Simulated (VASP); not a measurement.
Here is a VASP 6.6.1 calculation.

INCAR

```
ALGO = Normal
EDIFF = 1E-7
ENCUT = 520
GGA = PE
ISIF = 2
ISMEAR = -1
LASPH = T
LCHARG = F
LREAL = F
LWAVE = F
NBANDS = 30
NELM = 100
PREC = Accurate
SIGMA = 0.05
```

File KPOINTS:

```
k-points
0
Gamma
  7 7 4
```

The input POSCAR:

```
BaCd2P2
1.0
    4.4372007001      0.0000000000      0.0000000000
   -2.2186003501      3.8427285280      0.0000000000
    0.0000000000      0.0000000000      7.6148527900
Ba Cd P
1 2 2
Direct
   -0.0076200000      0.0053950000     -0.0018250000
    0.3462570000      0.6760680000      0.6301470000
    0.6510620000      0.3202630000      0.3680770000
    0.3290950000      0.6544720000      0.2684510000
    0.6627370000      0.3293520000      0.7293080000
```

Potentials or basis: VASP PAW PBE potentials, release 64 (Ba_sv, Cd, P).

Launch:

```bash
$ cat potpaw_PBE.64/Ba_sv/POTCAR potpaw_PBE.64/Cd/POTCAR potpaw_PBE.64/P/POTCAR > POTCAR
$ mpirun -np 1 vasp_std > vasp.out
```

(1) Predict the largest force.

(2) Estimate the pressure.

Results:

(1) 0.309 eV/Å.

(2) 0.9 GPa.

Cost: the PBE single point behind this (5 atoms in its input) took 4.3 min (wall time) on one MPI rank of Intel Xeon Platinum 8559C (Emerald Rapids). The host was shared with other jobs, which can slow a run.
